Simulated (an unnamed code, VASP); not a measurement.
# Cross-check of B27P27H (start site: H_i (bond centre, by P)) between VASP and the unnamed code, part 2 of 2

Wanted: the spread between two codes on one cell, functional and k mesh. Of the first pair: The structure shown is the start of the unnamed-code relaxation below; VASP solves that cell, so the two are compared at the walk's first step.

VASP 6.6.1 and the unnamed code.

So far. Step 3 (VASP: single point, r2SCAN, start cell, pair 1): The run ends at a pressure of 5.29 GPa, with forces up to 21 eV/Å.

**4. Side by side**

Known differences besides the potentials themselves: VASP keeps PBE cores, the unnamed code makes them for the functional; fixed occupations in the unnamed code, narrow Gaussian smearing in VASP; the cutoff is 500 eV in the unnamed code and 460 eV in VASP (PREC = Accurate, projectors in real space). Total energies have different zeros and are not compared.

Forces on 8 of the 55 atoms, those with the largest forces and the largest differences (eV/Å; atoms numbered as in POSCAR):

```
atom            unnamed x, y, z               VASP x, y, z
  B1      1.059, -0.881, -1.147      1.055, -0.879, -1.144
  B9     -0.716, -0.030, -0.245     -0.694, -0.043, -0.256
 B18        6.898, 5.252, 5.048        6.890, 5.260, 5.054
 P32  -12.241, -12.537, -13.394  -11.690, -11.969, -12.807
 P38       -1.312, 1.484, 1.018       -1.302, 1.477, 1.018
 P41       -1.815, 0.691, 0.751       -1.803, 0.681, 0.746
 P47      -1.770, -0.114, 0.171      -1.765, -0.116, 0.169
 H55        6.089, 6.242, 7.130        5.573, 5.704, 6.568
```

The forces differ by 106 meV/Å r.m.s., which is 5.0 % of the r.m.s. force of 2.105 eV/Å (both taken over all components). The cell carries a charge of -1 e against a uniform background, so its pressure also hangs on how the neutralising background is counted, and in a defect's cell a gap may be the spacing between its levels.

**5. The unnamed code: relaxation, r2SCAN**

This run makes the geometry at which the two programs are then compared.

The structure compared here is the end of the unnamed-code relaxation.

This is the run of step 2 again, met here at its other cell.

**6. VASP: single point, r2SCAN, relaxed atoms in a fixed cell, pair 2**

The same cell, functional and mesh now go to VASP, with its own data sets.

INCAR reads:

```
SYSTEM = B27P27H
PREC = Accurate
ENCUT = 460
EDIFF = 1E-06
NELM = 120
ISMEAR = 0
SIGMA = 0.01
LREAL = Auto
ALGO = Normal
METAGGA = R2SCAN
LASPH = .TRUE.
NELECT = 218
NBANDS = 152
LORBIT = 11
LWAVE = .FALSE.
LCHARG = .FALSE.
ISIF = 2
ISYM = 0
GGA_COMPAT = .FALSE.
EFERMI = MIDGAP
LMIXTAU = .TRUE.
KPAR = 4
```

POSCAR reads:

```
B27P27H
1.0
    0.0000000000      6.8048027100      6.8048027100
    6.8048027100      0.0000000000      6.8048027100
    6.8048027100      6.8048027100      0.0000000000
B P H
27 27 1
Direct
    0.0000229720      0.0005573797      0.0009407924
    0.9999723417      0.0000198621      0.3343295239
    0.0008805420      0.9996503887      0.6674898544
    0.9999735390      0.3339459962      0.0004035291
    0.9998740345      0.3338464916      0.3342314987
    0.9994043850      0.3333768421      0.6680521982
    0.0008810572      0.6671043285      0.0000322750
    0.9994032162      0.6676679028      0.3337587636
    0.9913855724      0.6682891236      0.6686720773
    0.3325409311      0.0010084347      0.0013935447
    0.3331302213      0.9996472724      0.3352400434
    0.3327956241      0.0012560241      0.6671510341
    0.3331318713      0.3348535144      0.0000322750
    0.3336954456      0.3333756734      0.3337587636
    0.3343166665      0.3253580295      0.6686720773
    0.3327944775      0.6667669347      0.0016389859
    0.3343152650      0.6682877222      0.3257374286
    0.3438684904      0.6778409476      0.6782226333
    0.6665165431      0.0004890003      0.0008756706
    0.6665848959      0.0005573531      0.3343779006
    0.6670364098      0.0010088669      0.6668984317
    0.6665849226      0.3339954292      0.0009407924
    0.6660474050      0.3339447988      0.3343295239
    0.6656779315      0.3348529991      0.6674898544
    0.6670359776      0.6665133882      0.0013935447
    0.6656748152      0.6671026784      0.3352400434
    0.6672835669      0.6667680812      0.6671510341
    0.2503121635      0.2501163286      0.2505008680
    0.2500973432      0.2480034403      0.5844511092
    0.2502471473      0.2509763566      0.9165799882
    0.2500946307      0.5840670879      0.2483852502
    0.2210982596      0.5550707167      0.5554528340
    0.2509456635      0.5849181207      0.9197712034
    0.2502440118      0.9161954831      0.2513629404
    0.2509439103      0.9193909327      0.5853048336
    0.2501106879      0.9168281391      0.9172096943
    0.5828112692      0.2503118540      0.2506951670
    0.5822244226      0.2509787970      0.5846027550
    0.5830006892      0.2508400452      0.9173589388
    0.5822230260      0.5842164690      0.2513629404
    0.5854184755      0.5849163675      0.5853048336
    0.5828556819      0.5840831450      0.9172096943
    0.5829997521      0.9169722093      0.2512269336
    0.5828553707      0.9168278279      0.5844655970
    0.5830436185      0.9170160756      0.9174012166
    0.9163872113      0.2503596685      0.2507432143
    0.9161450954      0.2501175525      0.5846701818
    0.9163397249      0.2503121820      0.9171676323
    0.9161438714      0.5842846207      0.2505008680
    0.9140309831      0.5840698004      0.5844511092
    0.9170038994      0.5842196045      0.9165799882
    0.9163393969      0.9167837264      0.2506951670
    0.9170063398      0.9161968798      0.5846027550
    0.9168675880      0.9169731464      0.9173589388
    0.2935905088      0.6275629659      0.6278709778
```

KPOINTS reads:

```
Points of the shifted mesh
8
Reciprocal
 0.2500000000  0.2500000000  0.2500000000 1
 0.2500000000  0.2500000000  0.7500000000 1
 0.2500000000  0.7500000000  0.2500000000 1
 0.2500000000  0.7500000000  0.7500000000 1
 0.7500000000  0.2500000000  0.2500000000 1
 0.7500000000  0.2500000000  0.7500000000 1
 0.7500000000  0.7500000000  0.2500000000 1
 0.7500000000  0.7500000000  0.7500000000 1
```

Potentials, in the order of the species: B, P and H (PBE family, release 64).

On the command line:

```sh
$ mpirun -np 8 vasp_std
```

Numbers of over 12 decimals in the logs are rounded to 6 here.

The log of the run:

```text
[banner, memory and clock lines left out]
running    8 mpi-ranks, on    1 nodes
[...]
[... a notice as in an earlier step ...]

 [... a notice as in an earlier step ...]

 LDA part: xc-table for (None), standard interpolation
 POSCAR, INCAR and KPOINTS ok, starting setup
[...]
entering main loop
       N       E                     dE             d eps       ncg     rms          rms(c)
DAV:   1     0.520542230906E+03    0.52054E+03   -0.92369E+04  2432   0.120E+03
DAV:   2    -0.449031992839E+03   -0.96957E+03   -0.91394E+03  2968   0.218E+02
DAV:   3    -0.510416871263E+03   -0.61385E+02   -0.60466E+02  3016   0.515E+01
DAV:   4    -0.511748149150E+03   -0.13313E+01   -0.13213E+01  3072   0.793E+00
DAV:   5    -0.511778831030E+03   -0.30682E-01   -0.30612E-01  3008   0.113E+00BRMIX: very serious problems
 the old and the new charge density differ
 old charge density:   217.00000 new  218.00000
BRMIX: very serious problems
 the old and the new charge density differ
 old charge density:   217.00000 new  218.00000
BRMIX: very serious problems
 the old and the new charge density differ
 old charge density:   217.00000 new  218.00000
BRMIX: very serious problems
 the old and the new charge density differ
 old charge density:   217.00000 new  218.00000
    0.420E+01
DAV:   6    -0.480436128143E+03    0.31343E+02   -0.28879E+01  2784   0.116E+01    0.257E+01
DAV:   7    -0.451904102374E+03    0.28532E+02   -0.70321E+00  3032   0.630E+00    0.537E+00
DAV:   8    -0.456923101734E+03   -0.50190E+01   -0.10478E+01  2616   0.772E+00    0.262E+00
DAV:   9    -0.459327265064E+03   -0.24042E+01   -0.14445E+00  2704   0.343E+00    0.182E+00
[...]
DAV:  19    -0.459345987256E+03    0.19058E-05   -0.11199E-06  1560   0.339E-03    0.304E-03
DAV:  20    -0.459345989520E+03   -0.22648E-05   -0.14297E-06  1560   0.445E-03    0.103E-03
DAV:  21    -0.459345989414E+03    0.10629E-06   -0.14285E-07  1456   0.106E-03
   1 F= -.45934599E+03 E0= -.45934599E+03  d E =0.000000E+00
```

OUTCAR, selected parts (step 6):

```text
  Total       16.5204750     16.5349330     16.5330794      3.2117944      3.2152700      3.2133467
  in kB       42.0006974     42.0374546     42.0327421      8.1654798      8.1743159      8.1694263
  external PRESSURE =      42.0236313 kB  Pullay stress =       0.0000000 kB

 POSITION                                       TOTAL-FORCE (eV/Angst)
 -----------------------------------------------------------------------------------
      0.01019      0.00656      0.00395         0.000852      0.000467      0.000694
      2.27518      9.07966      6.80475        -0.000160     -0.000177      0.000243
     11.34456      4.54813      6.80842        -0.001503     -0.000651      0.001142
      2.27518      6.80737      9.07706        -0.000591      0.000062     -0.000170
      4.54614      9.07832      9.07571        -0.000980      0.000104     -0.000201
      6.81453     11.34671      9.06931        -0.001983     -0.001051      0.004575
      4.53973      0.00622      4.54551        -0.001810      0.000986     -0.000593
      6.81451      9.07190     11.34409        -0.001929      0.005079     -0.001673
      9.09776     11.29636     11.29376        -0.013717     -0.001459     -0.001408
      0.01634      2.27236      2.26974         0.001290     -0.000672     -0.000622
      9.08364      4.54813      9.06929         0.000766     -0.000909     -0.000702
      4.54838      6.80444      2.27316        -0.001643     -0.006196     -0.001653
      2.27883      2.26712      4.54551         0.000842     -0.000628     -0.000906
      4.53972      4.54189      4.53929         0.004189     -0.001521     -0.001220
[...]
-----------------------------------------------------------------------------------
    total drift:                               -0.005449     -0.001807      0.002306

  FREE ENERGIE OF THE ION-ELECTRON SYSTEM (eV)
  ---------------------------------------------------
  free  energy   TOTEN  =      -459.3459894142 eV

  energy  without entropy=     -459.3459894142  energy(sigma->0) =     -459.34598941

[... 1 part as in an earlier step ...]

[... 1 further part left out ...]
```

The run ends at a pressure of 4.20 GPa, with forces up to 0.057 eV/Å.

**7. Comparison**

Compared:

```
              quantity  unnamed  VASP  difference
gap on the k mesh (eV)   0.708  0.715      -0.007
```

The largest component of a force difference here is 32 meV/Å. A gap on the mesh is an upper bound, since the band edges may lie between its points. The cell carries a charge of -1 e against a uniform background, so its pressure also hangs on how the neutralising background is counted, and in a defect's cell a gap may be the spacing between its levels.

**8. Outcome**

```json
{
 "r.m.s. force difference (single point, r2SCAN, start cell, pair 1)": "5.0 % of the r.m.s. force",
 "difference in gap on the k mesh (single point, r2SCAN, relaxed atoms in a fixed cell, pair 2)": "-0.0070 eV",
 "r.m.s. force difference (single point, r2SCAN, relaxed atoms in a fixed cell, pair 2)": "6.6 meV/Å"
}
```

The r.m.s. force difference is 5.0 % of the r.m.s. force (single point, r2SCAN, start cell, pair 1), beyond the 3 % picked in this series as the mark of a large difference. What causes the difference of the single point, r2SCAN, start cell, pair 1 pair stays open here. Such differences can come from data sets, numerical settings and the points named under the comparisons, not from the functional's error against experiment.

[Lines on the potential files, build, host, timing and source positions are cut from VASP's logs without a mark.]

[Logs are printed without paths, hosts, clocks, repeated set-up lines and the standing remarks that a program may print on its own settings, such as how far it seeks lower states.]

[Hosts, paths, dates, database ids (printed as entryN), source tags and the programs' standing remarks are cut or masked in the printed files.]

[VASP runs that did not converge can be left out without a line of their own.]
